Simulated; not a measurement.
## Ga2O3: random displacements

Computed with DFT PBE, scalar-relativistic, plane waves, PAW. Settings: plane waves to 420 eV, k-mesh 6×6×6 (Γ-centred), Gaussian smearing 0.05 eV. No spin polarisation. Energies are free energies at this smearing, counted from the undisturbed cell; pressure is positive in compression.

Zero of the scan (relaxed at this level; this form isn't the usual structure):

```
Ga O
1.0
     2.52872    1.45996    4.54104
    -2.52872    1.45996    4.54104
     0.00000   -2.91992    4.54104
Ga O
4 6
Direct
  0.35587 0.35587 0.35587
  0.14413 0.14413 0.14413
  0.64413 0.64413 0.64413
  0.85587 0.85587 0.85587
  0.55317 0.94683 0.25000
  0.25000 0.55317 0.94683
  0.94683 0.25000 0.55317
  0.44683 0.05317 0.75000
  0.75000 0.44683 0.05317
  0.05317 0.75000 0.44683
```

The atoms are displaced (Å, in the unstrained cell):

```csv
atom,ux,uy,uz
Ga1,-0.023,0.003,-0.066
Ga2,0.031,0.036,0.010
Ga3,-0.025,-0.040,-0.012
Ga4,0.009,0.006,-0.018
O5,-0.013,0.022,0.057
O6,-0.013,-0.013,-0.016
O7,0.024,-0.013,0.059
O8,0.011,0.035,0.008
O9,-0.007,0.008,-0.016
O10,0.005,-0.045,-0.006
```

Strain (Voigt, engineering shear): (-0.0217, 0.0454, 0.0248, 0.0472, 0.0063, -0.0031).

(1) What are the energy change, the stress and the forces?

Answers

(1) ΔE = 44.6 meV/atom; stress (xx, yy, zz, yz, xz, xy; compression positive) (-0.35, -12.39, -8.16, -2.98, -0.47, 0.52) GPa; gap on the mesh 1.85 eV.
| atom | Fx (eV/Å) | Fy | Fz |
| --- | --- | --- | --- |
| Ga1 | 0.17 | 0.28 | 0.71 |
| Ga2 | -0.33 | -0.90 | -0.43 |
| Ga3 | 0.16 | -0.12 | 0.36 |
| Ga4 | -0.28 | 0.56 | -0.24 |
| O5 | 0.15 | -0.11 | -0.69 |
| O6 | 0.24 | 0.24 | 0.31 |
| O7 | -0.06 | -0.04 | -0.78 |
| O8 | 0.03 | -0.43 | 0.12 |
| O9 | 0.02 | -0.33 | 0.15 |
| O10 | -0.11 | 0.85 | 0.50 |

Cost: 1 run of about 1.2 core-minutes, on Arm Neoverse V1 (shared hosts).